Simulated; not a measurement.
# CuO (Tenorite) (C2/c): further runs

The runs below take CuO (Tenorite) through single point, equation of state, with PBE.

All numbers are computed with an electronic-structure code; they aren't measurements. Logs are shortened: lines on timing, memory, paths and dates and some standing lists are left out, and cuts for length are marked.

## 1. The crystal as given

Symmetry: C2/c, No. 15, monoclinic system. The conventional cell has a = 4.684 Å, b = 3.423 Å, c = 5.129 Å, α = 90.00°, β = 99.54°, γ = 90.00°. Around Cu (site symmetry -1) lie 4 O at 1.95 to 1.96 Å. O (site symmetry 2) has 4 Cu at 1.95 to 1.96 Å as nearest neighbours.

## 2. Single point, PBE, 9.53 Å³/atom (volume scaled by 0.94)

Contents of input.yaml:

```yaml
crystal:
  lattice:
    - [2.2940437287, -1.6763657078, 0.0]
    - [2.2940437287, 1.6763657078, 0.0]
    - [-0.8326750593, 0.0, 4.9546185987]
  atoms:
    - { symbol: Cu, position: [0.5, 0.0, 0.5] }
    - { symbol: Cu, position: [0.0, 0.5, 0.0] }
    - { symbol: O, position: [0.4184, 0.5816, 0.75] }
    - { symbol: O, position: [0.5816, 0.4184, 0.25] }
hamiltonian:
  xc: pbe
  pseudopotentials: { kind: paw, accuracy: standard }
kpoints:
  mp_grid: { grid: [10, 10, 5] }
scf:
  occupations: { method: fermi_dirac, width: 0.05 }
output:
  forces: true
  stress: true
  eigenvalues: true
```

Potentials or basis: SSSP efficiency PAW.

On the command line:

```sh
$ dft run input.yaml --threads 2 --pin off --max-ram 5120MiB --backend cpu --events-out ev --progress --plain --runs-dir out
```

The log of the run:

```text
Warning: RAYON_NUM_THREADS=2 ignored (pool sized by the plan → 2); use --threads N
Engine: dft, aarch64-unknown-linux-gnu
Pseudopotentials: kind: paw
Pseudopotential: Cu, paw, valence charge 11, recommended cutoff 1224.512381 eV (normal), Cu.paw
Pseudopotential: O, paw, valence charge 6, recommended cutoff 680.284656 eV (normal), O.paw
Functional definition: PBE
  parameter kappa = 0.804
  parameter beta = 0.06672455060314922
  exchange = pbe_x(kappa = kappa, mu = beta*pi^2/3)
  correlation = pbe_c(beta = beta)
Crystal: 4 atoms, lattice volume = 38.108 Å³
Basis set: ecut = 1224.512381 eV, 3703 PW (Γ), exchange–correlation on 108×108×192 points (8 copies of the dense FFT grid, shifted against one another)
Bands: 21, of which v1, the nominal top of the filled ones, is band 17 counted from 1 (16 counted from 0)
Symmetry: 4 space group operations
Space group: C2/c (ITA 15), of the structure as read, at distance tolerance 3.4e-5 Å
k-points: 141 of 500
Non-local potential: Cu, projectors of the file, l = 0: 2, l = 1: 2, l = 2: 2
Non-local potential: O, projectors of the file, l = 0: 2, l = 1: 2
PAW form: compensated (Kresse and Joubert's): semilocal exchange-correlation on the pseudo side sees the compensation charge
PAW one-centre angular grid: Cu, 590 points (default); XC on 64 Gauss nodes
PAW one-centre angular grid: O, 110 points (default); XC on 64 Gauss nodes
Initial density: superposition of atomic densities (chi_scale 0.1, normalization cell, long waves kept (reshape's long-wave potential 0.00 eV rms))
Initial wavefunctions: pseudopotential atomic-orbital guess
Functional: x = pbe(κ = 0.804, μ = 0.2195149727645171), c = pbe(β = 0.06672455060314922)
SCF iter   1: F=—  HF=-6930.920412 eV  |F-HF|=—  |Δ(HF+E_count)|=         —  Δρ=1.16e-1  dr2=2.29e0  ethr=3.10e-3  ⟨swp⟩=5.5  Hψ=13771  notcnv=0
preconditioner: auto → Kerker (q_TF=auto, 2.677 Å⁻¹)  [metal: Δε(μ)=0.025 eV  Ē_g=11.030 eV  σ=0.050 eV  W_gap=0.12  n_scr=12 (ndim 8)  ℏωp=35.1 eV  f_vac=0.000  D(μ)=2.11/eV (n_scr^D=20)]
SCF iter   2: F=—  HF=-6930.452709 eV  |F-HF|=—  |Δ(HF+E_count)|=   4.68e-1  Δρ=4.23e-2  dr2=1.99e-1  ethr=3.10e-3  ⟨swp⟩=2.0  Hψ=5881  notcnv=0
SCF iter   3: F=—  HF=-6930.419720 eV  |F-HF|=—  |Δ(HF+E_count)|=   3.30e-2  Δρ=1.53e-2  dr2=2.90e-2  ethr=5.87e-4  ⟨swp⟩=2.0  Hψ=3513  notcnv=0
SCF iter   4: F=—  HF=-6930.420468 eV  |F-HF|=—  |Δ(HF+E_count)|=   7.48e-4  Δρ=2.26e-3  dr2=1.72e-3  ethr=8.54e-5  ⟨swp⟩=2.0  Hψ=3463  notcnv=0
SCF iter   5: F=—  HF=-6930.421255 eV  |F-HF|=—  |Δ(HF+E_count)|=   7.87e-4  Δρ=4.78e-4  dr2=3.75e-5  ethr=5.07e-6  ⟨swp⟩=2.9  Hψ=6259  notcnv=0
SCF iter   6: F=—  HF=-6930.421306 eV  |F-HF|=—  |Δ(HF+E_count)|=   5.14e-5  Δρ=1.36e-4  dr2=5.12e-6  ethr=1.10e-7  ⟨swp⟩=2.5  Hψ=5637  notcnv=0
SCF iter   7: F=—  HF=-6930.421308 eV  |F-HF|=—  |Δ(HF+E_count)|=   1.20e-6  Δρ=2.85e-5  dr2=2.36e-7  ethr=1.51e-8  ⟨swp⟩=2.5  Hψ=5545  notcnv=0
SCF iter   8: F=-6930.421308 eV  HF=-6930.421308 eV  |F-HF|=7.56e-9  |Δ(HF+E_count)|=   1.24e-7  Δρ=5.97e-6  dr2=9.13e-9  ethr=2.94e-10  ⟨swp⟩=5.1  Hψ=13254  notcnv=0
SCF 1 converged in 8 iterations: F = -6930.421308 eV  dr2 = 9.13e-9
SCF converged after 8 iterations
Free energy (F): -6930.421308 eV
Harris-Foulkes:  -6930.421308 eV  (|F-HF|=7.56e-9)
Internal energy: -6930.402886 eV  (E = F + TS)
E sigma→0 (E₀):  -6930.412097 eV
Entropy (-TS):   -0.018422 eV (-4.605 meV/atom)
Fermi energy:    11.003593 eV
--- Per-component energies (eV) ---
  E_band       = 186.029327
  E_kinetic    = 1001.417838
  E_local      = -2739.328799  (includes V_loc(G=0)·N_el)
  E_nonlocal   = 709.822097
  E_hartree    = 1081.173172
  E_xc         = -1417.107496
  E_vxc        = -956.373408  (∫ρ·V_xc dr)
  E_paw        = -2704.030985  (= ΣΔE_a)
  E_vpaw       = 8.145913  (= ΣTr[D̂ρ^β])
  E_aug_tail   = 0.000040  (compensation charges beyond the density's cutoff)
  E_ewald      = -2862.348753
  E_smearing   = -0.018422  (= −TS)
  E_closure    = 0.000000  (closes the sum)
  Σ components = -6930.421308   (vs F -6930.421308, Δ=0.00e0)
--- Forces (eV/Å), atoms counted from 1 ---
  atom   1  Cu    -0.00000000     0.00000000     0.00000000
  atom   2  Cu    -0.00000000     0.00000000     0.00000000
  atom   3  O      0.00000000    -0.03472230     0.00000000
  atom   4  O      0.00000000     0.03472230     0.00000000
  max |Σ_I F_I| component: 1.89e-29 eV/Å
--- Stress (GPa, compression-positive) ---
       19.761639       0.000000      -2.924403
        0.000000      17.590955       0.000000
       -2.924403       0.000000      20.778441
  P = ⅓ Tr σ = 19.3770 GPa (193.770 kbar)
--- Band table (eV; the first three rows and the last of 141) ---
  k-point 0: bands = ["-9.5959", "-8.0879", "2.1404", "4.9183", "5.3354", "7.3454", "7.5448", "7.5722", "7.6098", "7.7295", "8.0338", "8.1255", "8.3829", "8.5748", "8.6400", "9.1935", "11.2108", "12.0025", "12.9234", "17.0707", "19.5033"]
  k-point 1: bands = ["-9.4764", "-8.2649", "2.5557", "5.0072", "5.3711", "6.7114", "6.9884", "7.0395", "7.7520", "7.9428", "8.2339", "8.2686", "8.4913", "8.7039", "8.9031", "9.0762", "11.1660", "11.8320", "13.4565", "16.5941", "20.2795"]
  k-point 2: bands = ["-9.1443", "-8.6866", "3.6669", "5.1491", "5.2317", "5.4368", "6.5694", "6.6290", "7.9175", "8.0177", "8.3243", "8.4178", "8.4650", "8.7140", "9.1909", "9.3166", "11.1283", "11.4261", "14.5617", "15.6689", "21.9609"]
  k-point 140: bands = ["-8.0127", "-7.8979", "3.5463", "4.0951", "4.7977", "4.9126", "5.3294", "5.7326", "7.8547", "8.1829", "8.5379", "8.5609", "9.0850", "9.1053", "9.5329", "9.6486", "10.2889", "10.9757", "15.5189", "16.7690", "19.9485"]
```

Wall time 12 s (2 threads of Arm Neoverse V1, shared host); peak memory 0.88 GiB.

What came out:

| Item | Value |
| --- | --- |
| Free energy | -6930.4213 eV |
| Pressure | 19.4 GPa |
| Largest force | 0.035 eV/Å |
| Band gap on the k mesh | none (metal or under the smearing width) |

Caveat: the run has no spin polarisation; semilocal functionals often make such compounds metallic where correlation or magnetic order opens a gap, which also shifts bond lengths.

## 3. Single point, PBE, 9.73 Å³/atom (volume scaled by 0.96)

Edit input.yaml of step 2 so:

```diff
@@ -2,5 +2,5 @@
   lattice:
-    - [2.2940437287, -1.6763657078, 0.0]
-    - [2.2940437287, 1.6763657078, 0.0]
-    - [-0.8326750593, 0.0, 4.9546185987]
+    - [2.3101994985, -1.6881714891, 0.0]
+    - [2.3101994985, 1.6881714891, 0.0]
+    - [-0.8385391614, 0.0, 4.9895114286]
   atoms:
@@ -21 +21,5 @@
   eigenvalues: true
+  write_density: true
+  write_potential: true
+  elf: true
+  volumetric_format: npy
```

Potentials or basis: SSSP efficiency PAW.

On the command line:

```sh
$ dft run input.yaml --threads 2 --pin off --max-ram 5120MiB --backend cpu --events-out ev --progress --plain --runs-dir out
```

Run time: 16 s. Hardware: 2 threads of Arm Neoverse V1, shared host; peak memory 0.89 GiB.

The run converged. Its results:

```
Free energy            : -6930.5065 eV
Pressure               : 14.4 GPa
Largest force          : 0.113 eV/Å
Band gap on the k mesh : none (metal or under the smearing width)
```

Caveat: the run has no spin polarisation; semilocal functionals often make such compounds metallic where correlation or magnetic order opens a gap, which also shifts bond lengths.

## 4. Single point, PBE, 9.93 Å³/atom (volume scaled by 0.98)

Edit input.yaml of step 3 so:

```diff
@@ -2,5 +2,5 @@
   lattice:
-    - [2.3101994985, -1.6881714891, 0.0]
-    - [2.3101994985, 1.6881714891, 0.0]
-    - [-0.8385391614, 0.0, 4.9895114286]
+    - [2.3261324123, -1.699814419, 0.0]
+    - [2.3261324123, 1.699814419, 0.0]
+    - [-0.8443223728, 0.0, 5.0239229397]
   atoms:
@@ -21,5 +21 @@
   eigenvalues: true
-  write_density: true
-  write_potential: true
-  elf: true
-  volumetric_format: npy
```

On the command line:

```sh
$ dft run input.yaml --threads 2 --pin off --max-ram 5120MiB --backend cpu --events-out ev --progress --plain --runs-dir out
```

It took 12 s on 2 threads of Arm Neoverse V1, shared host; peak memory 0.91 GiB.

The run converged. Its results:

```
Free energy            : -6930.5677 eV
Pressure               : 9.9 GPa
Largest force          : 0.186 eV/Å
Band gap on the k mesh : none (metal or under the smearing width)
```

Caveat: the run has no spin polarisation; semilocal functionals often make such compounds metallic where correlation or magnetic order opens a gap, which also shifts bond lengths.

## 5. Single point, PBE, 10.13 Å³/atom

Edit input.yaml of step 4 so:

```diff
@@ -2,5 +2,5 @@
   lattice:
-    - [2.3261324123, -1.699814419, 0.0]
-    - [2.3261324123, 1.699814419, 0.0]
-    - [-0.8443223728, 0.0, 5.0239229397]
+    - [2.34185, -1.7113, 0.0]
+    - [2.34185, 1.7113, 0.0]
+    - [-0.8500274268, 0.0, 5.0578693947]
   atoms:
@@ -21 +21,5 @@
   eigenvalues: true
+  write_density: true
+  write_potential: true
+  elf: true
+  volumetric_format: npy
```

On the command line:

```sh
$ dft run input.yaml --threads 2 --pin off --max-ram 5120MiB --backend cpu --events-out ev --progress --plain --runs-dir out
```

It took 16 s on 2 threads of Arm Neoverse V1, shared host; peak memory 0.9 GiB.

It converged, with:

| Quantity | Value |
| --- | --- |
| Free energy | -6930.6074 eV |
| Pressure | 5.9 GPa |
| Largest force | 0.252 eV/Å |
| Band gap on the k mesh | none (metal or under the smearing width) |

Caveat: the run has no spin polarisation; semilocal functionals often make such compounds metallic where correlation or magnetic order opens a gap, which also shifts bond lengths.

## 6. Single point, PBE, 10.34 Å³/atom (volume scaled by 1.02)

Edit input.yaml of step 5 so:

```diff
@@ -2,5 +2,5 @@
   lattice:
-    - [2.34185, -1.7113, 0.0]
-    - [2.34185, 1.7113, 0.0]
-    - [-0.8500274268, 0.0, 5.0578693947]
+    - [2.3573593924, -1.7226334429, 0.0]
+    - [2.3573593924, 1.7226334429, 0.0]
+    - [-0.8556569116, 0.0, 5.0913661947]
   atoms:
```

Potentials or basis: SSSP efficiency PAW.

On the command line:

```sh
$ dft run input.yaml --threads 2 --pin off --max-ram 5120MiB --backend cpu --events-out ev --progress --plain --runs-dir out
```

Run time: 16 s. Hardware: 2 threads of Arm Neoverse V1, shared host; peak memory 0.92 GiB.

Results (log left out):

| Item | Value |
| --- | --- |
| Free energy | -6930.6280 eV |
| Pressure | 2.3 GPa |
| Largest force | 0.312 eV/Å |
| Band gap on the k mesh | none (metal or under the smearing width) |

Caveat: the run has no spin polarisation; semilocal functionals often make such compounds metallic where correlation or magnetic order opens a gap, which also shifts bond lengths.

## 7. Single point, PBE, 10.54 Å³/atom (volume scaled by 1.04)

Edit input.yaml of step 6 so:

```diff
@@ -2,5 +2,5 @@
   lattice:
-    - [2.3573593924, -1.7226334429, 0.0]
-    - [2.3573593924, 1.7226334429, 0.0]
-    - [-0.8556569116, 0.0, 5.0913661947]
+    - [2.3726673498, -1.7338196878, 0.0]
+    - [2.3726673498, 1.7338196878, 0.0]
+    - [-0.861213281, 0.0, 5.1244279405]
   atoms:
```

On the command line:

```sh
$ dft run input.yaml --threads 2 --pin off --max-ram 5120MiB --backend cpu --events-out ev --progress --plain --runs-dir out
```

Run time: 18 s. Hardware: 2 threads of Arm Neoverse V1, shared host; peak memory 0.92 GiB.

The run converged. Its results:

```
Free energy            : -6930.6314 eV
Pressure               : -0.9 GPa
Largest force          : 0.368 eV/Å
Band gap on the k mesh : none (metal or under the smearing width)
```

Caveat: the run has no spin polarisation; semilocal functionals often make such compounds metallic where correlation or magnetic order opens a gap, which also shifts bond lengths.

## 8. Single point, PBE, 10.74 Å³/atom (volume scaled by 1.06)

Edit input.yaml of step 7 so:

```diff
@@ -2,5 +2,5 @@
   lattice:
-    - [2.3726673498, -1.7338196878, 0.0]
-    - [2.3726673498, 1.7338196878, 0.0]
-    - [-0.861213281, 0.0, 5.1244279405]
+    - [2.3877802882, -1.744863423, 0.0]
+    - [2.3877802882, 1.744863423, 0.0]
+    - [-0.8666988638, 0.0, 5.157068489]
   atoms:
```

On the command line:

```sh
$ dft run input.yaml --threads 2 --pin off --max-ram 5120MiB --backend cpu --events-out ev --progress --plain --runs-dir out
```

It took 18 s on 2 threads of Arm Neoverse V1, shared host; peak memory 0.94 GiB.

Results (log left out):

```
Free energy            : -6930.6194 eV
Pressure               : -3.8 GPa
Largest force          : 0.419 eV/Å
Band gap on the k mesh : none (metal or under the smearing width)
```

Caveat: the run has no spin polarisation; semilocal functionals often make such compounds metallic where correlation or magnetic order opens a gap, which also shifts bond lengths.

## 9. Equation of state, PBE

Potentials or basis: SSSP efficiency PAW.

No new run: the results of the series are fitted here.

Results:

```yaml
Equilibrium_volume: 10.48 Å³/atom
Bulk_modulus_at_fixed_shape_and_positions: 162 GPa
Pressure_derivative_of_the_bulk_modulus: 4.7
```

Energy against volume, from the lowest point:
```tsv
volume (Å³/atom)	energy (meV/atom)
9.527	52.52
9.730	31.23
9.932	15.93
10.135	5.99
10.338	0.85
10.540	0.00
10.743	3.00
```

Caveat: the cell was scaled at fixed shape and fractional positions, which overstates the stiffness of a crystal with free parameters, most of all of layers and chains; the run has no spin polarisation.
